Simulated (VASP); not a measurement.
# AlAs (P6_3/mmc) in VASP: further runs

Runs on AlAs. Level: PBE. Tasks: single point.

Program: VASP 6.6.1. These are calculated values, not measurements. Logs are shortened: lines on timing, memory, paths and dates and some standing lists are left out, and cuts for length are marked.

### Step 1. Starting point

The structure is hexagonal, space group P6_3/mmc (No. 194). The conventional cell has a = 3.785 Å, b = 3.785 Å, c = 5.996 Å, α = 90.00°, β = 90.00°, γ = 120.00°. As (site symmetry -6m2) is surrounded by 6 Al at 2.65 Å. Around Al (site symmetry -3m) lie 6 As at 2.65 Å and 2 Al at 3.00 Å.

Measurements of this composition are mostly on another form, of space group No. 216.

### Step 2. Single point, PBE

The input, INCAR:

```
SYSTEM = AlAs
PREC = Accurate
ENCUT = 500
EDIFF = 1E-6
ISMEAR = 0
SIGMA = 0.02
LREAL = .FALSE.
LASPH = .TRUE.
NELM = 80
ALGO = Normal
ISIF = 2
LWAVE = .FALSE.
LCHARG = .FALSE.
GGA = PE
NBANDS = 16
```

The input, KPOINTS:

```
regular mesh
0
G
  3 3 2
  0 0 0
```

The input, POSCAR:

```
AlAs
1.0
    3.7849014445      0.0000000000      0.0000000000
   -1.8924507223      3.2778208018      0.0000000000
    0.0000000000      0.0000000000      5.9955010000
As Al
2 2
Direct
    0.3333333333      0.6666666667      0.2500000000
    0.6666666667      0.3333333333      0.7500000000
    0.0000000000      0.0000000000      0.0000000000
    0.0000000000      0.0000000000      0.5000000000
```

Potentials or basis: VASP PAW PBE potentials, release 64 (As_GW, Al_GW).

Command:

```bash
> cat potpaw_PBE.64/As_GW/POTCAR potpaw_PBE.64/Al_GW/POTCAR > POTCAR
> mpirun -np 1 vasp_std > vasp.out
```

OUTCAR:

```text
SYSTEM = AlAs
   PREC = Accurate
   ENCUT = 500
   EDIFF = 1E-6
   ISMEAR = 0
   LREAL = .FALSE.
   LASPH = .TRUE.
   NELM = 80
   ISIF = 2
   GGA = PE

 ion  position               nearest neighbor table
   1  0.333  0.667  0.250-   3 2.65   4 2.65   3 2.65   4 2.65   3 2.65   4 2.65
   2  0.667  0.333  0.750-   3 2.65   4 2.65   3 2.65   4 2.65   3 2.65   4 2.65
   3  0.000  0.000  0.000-   1 2.65   2 2.65   2 2.65   1 2.65   2 2.65   1 2.65
   4  0.000  0.000  0.500-   1 2.65   2 2.65   2 2.65   1 2.65   2 2.65   1 2.65

  LATTYP: Found a hexagonal cell.
 ALAT       =     3.7849014445
 C/A-ratio  =     1.5840573626

  Lattice vectors:

 A1 = (   3.7849014445,   0.0000000000,   0.0000000000)
 A2 = (  -1.8924507223,   3.2778208018,   0.0000000000)
 A3 = (   0.0000000000,   0.0000000000,   5.9955010000)

Analysis of symmetry for initial positions (statically):
=====================================================================
 Subroutine PRICEL returns:
 Original cell was already a primitive cell.

 Routine SETGRP: Setting up the symmetry group for a
 hexagonal supercell.

 Subroutine GETGRP returns: Found 24 space group operations
 (whereof 12 operations were pure point group operations)
 out of a pool of 24 trial point group operations.

The static configuration has the point symmetry D_3d.
 The point group associated with its full space group is D_6h.

Analysis of symmetry for dynamics (positions and initial velocities):
=====================================================================
 Subroutine PRICEL returns:
 Original cell was already a primitive cell.

 Routine SETGRP: Setting up the symmetry group for a
 hexagonal supercell.

 Subroutine GETGRP returns: Found 24 space group operations
 (whereof 12 operations were pure point group operations)
 out of a pool of 24 trial point group operations.

The dynamic configuration has the point symmetry D_3d.
 The point group associated with its full space group is D_6h.

 Subroutine INISYM returns: Found 24 space group operations
 (whereof 12 operations are pure point group operations),
 and found     1 'primitive' translations

----------------------------------------------------------------------------------------

                                     Primitive cell

  volume of cell :      74.3816

  direct lattice vectors                    reciprocal lattice vectors
     3.784901444  0.000000000  0.000000000     0.264207672  0.152540371  0.000000000
    -1.892450722  3.277820802  0.000000000     0.000000000  0.305080741  0.000000000
     0.000000000  0.000000000  5.995501000     0.000000000  0.000000000  0.166791733

  length of vectors
     3.784901444  3.784901445  5.995501000     0.305080741  0.305080741  0.166791733

  position of ions in fractional coordinates (direct lattice)
     0.333333333  0.666666667  0.250000000
     0.666666667  0.333333333  0.750000000
     0.000000000  0.000000000  0.000000000
     0.000000000  0.000000000  0.500000000

  ion indices of the primitive-cell ions
   primitive index   ion index
                 1           1
                 2           2
                 3           3
                 4           4

----------------------------------------------------------------------------------------

 KPOINTS: regular mesh

Automatic generation of k-mesh.
 Grid dimensions read from file:
 generate k-points for:    3    3    2

 Generating k-lattice:

  Cartesian coordinates                     Fractional coordinates (reciprocal lattice)
     0.088069224  0.050846790  0.000000000     0.333333333  0.000000000  0.000000000
     0.000000000  0.101693580  0.000000000     0.000000000  0.333333333  0.000000000
     0.000000000  0.000000000  0.083395866     0.000000000  0.000000000  0.500000000

  Length of vectors
     0.101693580  0.101693580  0.083395866

  Shift w.r.t. Gamma in fractional coordinates (k-lattice)
     0.000000000  0.000000000  0.000000000

 Subroutine IBZKPT returns following result:
 ===========================================

 Found      6 irreducible k-points:

 Following reciprocal coordinates:
            Coordinates               Weight
  0.000000  0.000000  0.000000      1.000000
  0.333333 -0.000000  0.000000      6.000000
  0.333333  0.333333  0.000000      2.000000
  0.000000  0.000000  0.500000      1.000000
  0.333333 -0.000000  0.500000      6.000000
  0.333333  0.333333  0.500000      2.000000
   k-points           NKPTS =      6   k-points in BZ     NKDIM =      6   number of bands    NBANDS=     16
   number of dos      NEDOS =    301   number of ions     NIONS =      4
   total plane-waves  NPLWV =  37632
   dimension x,y,z NGX =    28 NGY =   28 NGZ =   48
   dimension x,y,z NGXF=    56 NGYF=   56 NGZF=   96
   ions per type =               2   2
   NGX,Y,Z   is equivalent  to a cutoff of  12.30, 12.30, 13.31 a.u.
   NGXF,Y,Z  is equivalent  to a cutoff of  24.60, 24.60, 26.62 a.u.
 SYSTEM =  AlAs
   PREC   = accura    normal or accurate (medium, high low for compatibility)
   ISTART =      0    job   : 0-new  1-cont  2-samecut
   ICHARG =      2    charge: 1-file 2-atom 10-const
   ISPIN  =      1    spin polarized calculation?
   LNONCOLLINEAR =      F non collinear calculations
   LSORBIT =      F    spin-orbit coupling
   LASPH  =      T    aspherical Exc in radial PAW
   ENCUT  =  500.0 eV  36.75 Ry    6.06 a.u.   6.90  6.90 10.93*2*pi/ulx,y,z
   NELM   =     80;   NELMIN=  2; NELMDL= -5     # of ELM steps
   EDIFF  = 0.1E-05   stopping-criterion for ELM
   LREAL  =      F    real-space projection
   EDIFFG = 0.1E-04   stopping-criterion for IOM
   NSW    =      0    number of steps for IOM
   IBRION =     -1    ionic relax: 0-MD 1-quasi-New 2-CG
   NFREE  =      0    steps in history (QN), initial steepest desc. (CG)
   ISIF   =      2    stress and relaxation
   ISYM   =      2    0-nonsym 1-usesym 2-fastsym
   POTIM  = 0.5000    time-step for ionic-motion
   TEBEG  =    0.0;   TEEND  =   0.0 temperature during run
   PSTRESS=    0.0 pullay stress
   NELECT =      16.0000    total number of electrons
   NUPDOWN=      -1.0000    fix difference up-down
   EMIN   =  10.00;   EMAX   =-10.00  energy-range for DOS
   EFERMI =   0.00;   METHOD = LEGACY
   ISMEAR =     0;   SIGMA  =   0.02  broadening in eV -4-tet -1-fermi 0-gaus
   EFERMI_NEDOS =   21; number of points for ismear=-14 and -15
   IALGO  =     38    algorithm
   IMIX   =      4    mixing-type and parameters
     AMIX     =   0.40;   BMIX     =  1.00
     AMIX_MAG =   1.60;   BMIX_MAG =  1.00
  volume/ion in A,a.u.               =      18.60       125.49
  Fermi-wavevector in a.u.,A,eV,Ry     =   0.980904  1.853639 13.091148  0.962172
  Thomas-Fermi vector in A             =   2.111870
   LORBIT       =      0    0 simple, 1 ext, 2 COOP (PROOUT), +10 PAW based schemes
   GGA     = PE    functional components
   LHFCALC =     F    Hartree Fock is set to
   AEXX    =    0.0000 exact exchange contribution
   IVDW    =     0    specifies the selected vdW correction
   LEPSILON=     F    determine dielectric tensor
   LRPA    =     F    only Hartree local field effects (RPA)
 non-spin polarized calculation
 Gauss-broadening in eV      SIGMA  =   0.02
  energy-cutoff  :      500.00
  volume of cell :       74.38
 maximum number of plane-waves:      1899
 NGX is ok and might be reduce to    28
   NGX = 13   NGY = 13   NGZ = 21

 number of electron      16.0000001 magnetization

 Free energy of the ion-electron system (eV)
  ---------------------------------------------------
  ext. energy  EPLUGINS =         0.00000000
  ---------------------------------------------------
  free energy    TOTEN  =       -17.30593094 eV

  energy without entropy =      -17.30357532  energy(sigma->0) =      -17.30475313

 E-fermi :   5.5978     XC(G=0): -10.1016

 val. band max:        5.5841056969   @ k =   0.3333  -0.0000   0.0000
 cond. band min:       6.4086723932   @ k =   0.0000   0.0000   0.0000
 fundamental gap:      0.8245666963
 Fermi energy:         5.5977871039

 k-point     1 :       0.0000    0.0000    0.0000
  band No.  band energies     occupation
      1      -7.4265      2.00000
      2      -5.0762      2.00000
      3      -1.3193      2.00000
      4       5.2768      2.00000
      5       5.2768      2.00000
      6       5.4057      2.00000
[... 8 lines left out ...]
     15      11.0469      0.00000
     16      12.0607      0.00000

 k-point     2 :       0.3333   -0.0000    0.0000
  band No.  band energies     occupation
      1      -6.1871      2.00000
      2      -4.4849      2.00000
      3      -0.0129      2.00000
      4       0.1552      2.00000
      5       1.7431      2.00000
      6       3.2792      2.00000
[... 8 lines left out ...]
     15      13.6236      0.00000
     16      13.9547      0.00000

 k-point     3 :       0.3333    0.3333    0.0000
  band No.  band energies     occupation
      1      -4.6343      2.00000
      2      -4.6343      2.00000
      3      -1.5327      2.00000
      4       1.4784      2.00000
      5       2.1069      2.00000
      6       2.1069      2.00000
[... 8 lines left out ...]
     15      13.4407      0.00000
     16      13.6052      0.00000

 k-point     4 :       0.0000    0.0000    0.5000
  band No.  band energies     occupation
      1      -6.5752      2.00000
      2      -6.5752      2.00000
      3       1.8570      2.00000
      4       1.8570      2.00000
      5       5.4304      2.00000
      6       5.4304      2.00000
[... 8 lines left out ...]
     15      12.3419      0.00000
     16      12.3419      0.00000

 k-point     5 :       0.3333   -0.0000    0.5000
  band No.  band energies     occupation
      1      -5.4850      2.00000
      2      -5.4850      2.00000
      3       0.1118      2.00000
      4       0.1118      2.00000
      5       3.4062      2.00000
      6       3.4062      2.00000
[... 8 lines left out ...]
     15      13.1744      0.00000
     16      13.1744      0.00000

 k-point     6 :       0.3333    0.3333    0.5000
  band No.  band energies     occupation
      1      -4.5782      2.00000
      2      -4.5782      2.00000
      3      -0.5538      2.00000
      4      -0.5538      2.00000
      5       0.7277      2.00000
      6       0.7277      2.00000
[... 8 lines left out ...]
     15      13.8582      0.00000
     16      13.8582      0.00000

------------------------ aborting loop because EDIFF is reached ----------------------------------------

  FORCE on cell =-STRESS in cart. coord.  units (eV):
  Direction    XX          YY          ZZ          XY          YZ          ZX
  --------------------------------------------------------------------------------------
  -------------------------------------------------------------------------------------
  Total        1.5091912      1.5091912     -2.0880169     -0.0000000      0.0000000     -0.0000000
  in kB       32.5079497     32.5079497    -44.9758448     -0.0000000      0.0000000     -0.0000000
  external PRESSURE =       6.6800182 kB  Pullay stress =       0.0000000 kB

 VOLUME and BASIS-vectors are now :
 -----------------------------------------------------------------------------
  energy-cutoff  :      500.00
  volume of cell :       74.38
      direct lattice vectors                 reciprocal lattice vectors
     3.784901444  0.000000000  0.000000000     0.264207672  0.152540371  0.000000000
    -1.892450722  3.277820802  0.000000000     0.000000000  0.305080741  0.000000000
     0.000000000  0.000000000  5.995501000     0.000000000  0.000000000  0.166791733

 POSITION                                       TOTAL-FORCE (eV/Angst)
 -----------------------------------------------------------------------------------
     -0.00000      2.18521      1.49888        -0.000000     -0.000000      0.000000
      1.89245      1.09261      4.49663        -0.000000      0.000000      0.000000
      0.00000      0.00000      0.00000         0.000000      0.000000      0.000000
      0.00000      0.00000      2.99775         0.000000      0.000000      0.000000
 -----------------------------------------------------------------------------------
    total drift:                               -0.000000      0.000000      0.000000

  FREE ENERGIE OF THE ION-ELECTRON SYSTEM (eV)
  ---------------------------------------------------
  free  energy   TOTEN  =       -17.3059309403 eV

  energy  without entropy=      -17.3035753230  energy(sigma->0) =      -17.30475313
```

It took 16 s on 1 thread of Intel Xeon Platinum 8559C (Emerald Rapids), shared host; peak memory 0.18 GiB.

What came out:

| Quantity | Value |
| --- | --- |
| Free energy | -17.3059 eV |
| Pressure | 0.7 GPa |
| Band gap on the k mesh | none (metal or under the smearing width) |

Levels at points of the mesh, in eV from the Fermi level:
| k point | band 4 | band 5 | band 6 | band 7 | band 8 | band 9 | band 10 | band 11 | band 12 | band 13 |
| --- | --- | --- | --- | --- | --- | --- | --- | --- | --- | --- |
| (0.00, 0.00, 0.00) | -0.32 | -0.32 | -0.19 | -0.19 | 0.81 | 1.14 | 2.30 | 5.18 | 5.18 | 5.31 |
| (0.00, 0.00, 0.50) | -3.74 | -0.17 | -0.17 | -0.17 | -0.17 | 2.14 | 2.14 | 4.15 | 4.15 | 4.15 |

Caveat: the k mesh is coarse (spacing up to 0.64 Å⁻¹), so the values aren't converged.

### Step 3. Single point, PBE

The input, INCAR:

```
SYSTEM = AlAs
  PREC = Accurate
  ENCUT = 500
  EDIFF = 1E-6
  ISMEAR = 0
  SIGMA = 0.02
  LREAL = .FALSE.
  LASPH = .TRUE.
  NELM = 60
  ALGO = Normal
  ISIF = 2
  LWAVE = .FALSE.
  LCHARG = .FALSE.
  GGA = PE
  NBANDS = 16
```

The input, KPOINTS:

```
regular mesh
0
G
  4 4 2
  0 0 0
```

POSCAR is that of step 2.

Potentials or basis: VASP PAW PBE potentials, release 64 (As_GW, Al_GW).

Command:

```bash
> cat potpaw_PBE.64/As_GW/POTCAR potpaw_PBE.64/Al_GW/POTCAR > POTCAR
> mpirun -np 1 vasp_std > vasp.out
```

OUTCAR:

```text
SYSTEM = AlAs
   PREC = Accurate
   ENCUT = 500
   EDIFF = 1E-6
   ISMEAR = 0
   LREAL = .FALSE.
   LASPH = .TRUE.
   NELM = 60
   ISIF = 2
   GGA = PE

 ion  position               nearest neighbor table
   1  0.333  0.667  0.250-   3 2.65   4 2.65   3 2.65   4 2.65   3 2.65   4 2.65
   2  0.667  0.333  0.750-   3 2.65   4 2.65   3 2.65   4 2.65   3 2.65   4 2.65
   3  0.000  0.000  0.000-   1 2.65   2 2.65   2 2.65   1 2.65   2 2.65   1 2.65
   4  0.000  0.000  0.500-   1 2.65   2 2.65   2 2.65   1 2.65   2 2.65   1 2.65

  LATTYP: Found a hexagonal cell.
[... 337 lines left out ...]
  --------------------------------------------------------------------------------------
  -------------------------------------------------------------------------------------
  Total        0.2004779      0.2004779      0.3720157     -0.0000000      0.0000000      0.0000000
  in kB        4.3182898      4.3182898      8.0132119     -0.0000000      0.0000000      0.0000000
  external PRESSURE =       5.5499305 kB  Pullay stress =       0.0000000 kB

 VOLUME and BASIS-vectors are now :
 -----------------------------------------------------------------------------
  energy-cutoff  :      500.00
  volume of cell :       74.38
      direct lattice vectors                 reciprocal lattice vectors
     3.784901444  0.000000000  0.000000000     0.264207672  0.152540371  0.000000000
    -1.892450722  3.277820802  0.000000000     0.000000000  0.305080741  0.000000000
     0.000000000  0.000000000  5.995501000     0.000000000  0.000000000  0.166791733

 POSITION                                       TOTAL-FORCE (eV/Angst)
 -----------------------------------------------------------------------------------
     -0.00000      2.18521      1.49888         0.000000     -0.000000      0.000000
      1.89245      1.09261      4.49663        -0.000000      0.000000      0.000000
      0.00000      0.00000      0.00000        -0.000000      0.000000      0.000000
      0.00000      0.00000      2.99775        -0.000000      0.000000      0.000000
 -----------------------------------------------------------------------------------
    total drift:                               -0.000000      0.000000      0.000000

  FREE ENERGIE OF THE ION-ELECTRON SYSTEM (eV)
  ---------------------------------------------------
  free  energy   TOTEN  =       -17.6956285470 eV

  energy  without entropy=      -17.6943035123  energy(sigma->0) =      -17.69496603
```

OSZICAR:

```text
N       E                     dE             d eps       ncg     rms          rms(c)
DAV:   1     0.349334670132E+02    0.34933E+02   -0.65492E+03   256   0.828E+02
DAV:   2    -0.144614699721E+02   -0.49395E+02   -0.43454E+02   336   0.116E+02
DAV:   3    -0.177765654735E+02   -0.33151E+01   -0.32874E+01   360   0.304E+01
DAV:   4    -0.178770449710E+02   -0.10048E+00   -0.10047E+00   328   0.546E+00
DAV:   5    -0.178782582153E+02   -0.12132E-02   -0.12132E-02   344   0.535E-01    0.266E+00
DAV:   6    -0.177232283139E+02    0.15503E+00   -0.15571E-01   320   0.188E+00    0.147E+00
DAV:   7    -0.176962403698E+02    0.26988E-01   -0.93196E-02   352   0.145E+00    0.453E-01
DAV:   8    -0.176955675003E+02    0.67287E-03   -0.77053E-03   272   0.504E-01    0.449E-02
DAV:   9    -0.176956022978E+02   -0.34797E-04   -0.40281E-04   352   0.124E-01    0.205E-02
DAV:  10    -0.176956280036E+02   -0.25706E-04   -0.47380E-05   272   0.418E-02    0.379E-03
DAV:  11    -0.176956285470E+02   -0.54340E-06   -0.50423E-06   336   0.112E-02
   1 F= -.17695629E+02 E0= -.17694966E+02  d E =-.132503E-02
```

Run time: 5.7 s. Hardware: 1 thread of Intel Xeon 6975P-C (Granite Rapids), shared host; peak memory 0.18 GiB.

Results:

```yaml
Free_energy: -17.6956 eV
Pressure: 0.6 GPa
Band_gap_on_the_k_mesh: none (metal or under the smearing width)
```

Stress tensor (GPa, compression positive):
```
0.43 0.00 0.00
0.00 0.43 0.00
0.00 0.00 0.80
```

Levels at points of the mesh, in eV from the Fermi level:
| k point | band 4 | band 5 | band 6 | band 7 | band 8 | band 9 | band 10 | band 11 | band 12 | band 13 |
| --- | --- | --- | --- | --- | --- | --- | --- | --- | --- | --- |
| (0.00, 0.00, 0.00) | -0.47 | -0.47 | -0.32 | -0.32 | 0.70 | 1.04 | 2.20 | 5.07 | 5.07 | 5.24 |
| (0.50, 0.00, 0.00) | -5.00 | -3.99 | -3.38 | -2.75 | -0.37 | 1.21 | 1.78 | 2.72 | 3.22 | 6.79 |
| (0.00, 0.00, 0.50) | -3.83 | -0.31 | -0.31 | -0.31 | -0.31 | 2.05 | 2.05 | 4.08 | 4.08 | 4.08 |
| (0.50, 0.00, 0.50) | -6.73 | -1.90 | -1.90 | -1.90 | -1.90 | 1.02 | 1.02 | 3.07 | 3.07 | 6.42 |

Caveat: the k mesh is coarse (spacing up to 0.52 Å⁻¹), so the values aren't converged.
